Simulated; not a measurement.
## Electric field gradients in CuAgS

```
CELL_PARAMETERS angstrom
2.02950 -3.30850 0.00000
2.02950 3.30850 0.00000
0.00000 0.00000 7.96700
ATOMIC_POSITIONS crystal
Cu 0.56720 0.43280 0.24860
Cu 0.43280 0.56720 0.74860
Ag 0.00500 0.99500 0.50000
Ag 0.99500 0.00500 0.00000
S 0.21410 0.78590 0.24840
S 0.78590 0.21410 0.74840
```

Atom numbers follow the list: Cu1, Cu2, Ag3, Ag4, S5, S6.

The structure is an experimental refinement, used without relaxation.

Levels of theory: DFT, PBE, all-electron PAW with datasets made for the crystal, scalar-relativistic; DFT, PBE, PAW with the program's default frozen-core files, scalar-relativistic.

For the crystal-made all-electron datasets (AE datasets): a Γ-centred 10×10×5 k mesh, Fermi–Dirac smearing of 0.08 eV, cutoff 300 eV (chosen by the program for this cell), no spin polarisation. PAW takes a cutoff of 420 eV at this cell. The runs share mesh, smearing and spin set-up.

No spin–orbit coupling: at heavy atoms the gradients can be off by tens of per cent for that reason.

Vzz is the principal value of largest size of the traceless field-gradient tensor, in 10²¹ V/m², and η = (Vxx − Vyy)/Vzz with |Vzz| ≥ |Vyy| ≥ |Vxx|.

```
site  site symmetry  Vzz (η), AE datasets       Vzz (η), PAW
 Cu1            m..       8.50 (η = 0.18)    8.45 (η = 0.18)
 Ag3            m..     -12.70 (η = 0.13)  -12.76 (η = 0.12)
  S5            m..      -2.90 (η = 0.60)   -2.88 (η = 0.60)
```

The Cartesian tensor at Ag3 from AE datasets, in 10²¹ V/m²:

```
 5.55  0.00  0.00
 0.00  1.66 -8.88
 0.00 -8.88 -7.21
```

Along which direction does its largest principal axis point?

(0.00, 0.53, 0.85) in the Cartesian frame of the cell.

Taking Q(S-33) = -0.0678 b, what quadrupole coupling constant follows at S5 from AE datasets?

Cq = eQVzz/h = 24.180 MHz × -0.0678 × (-2.90) = 4.75 MHz.

Of two timed runs behind this (inputs of 6 atoms), the shorter needed 51 s of wall time and the longer 1.8 min, on 2 threads (processor not recorded). The program was a development build.
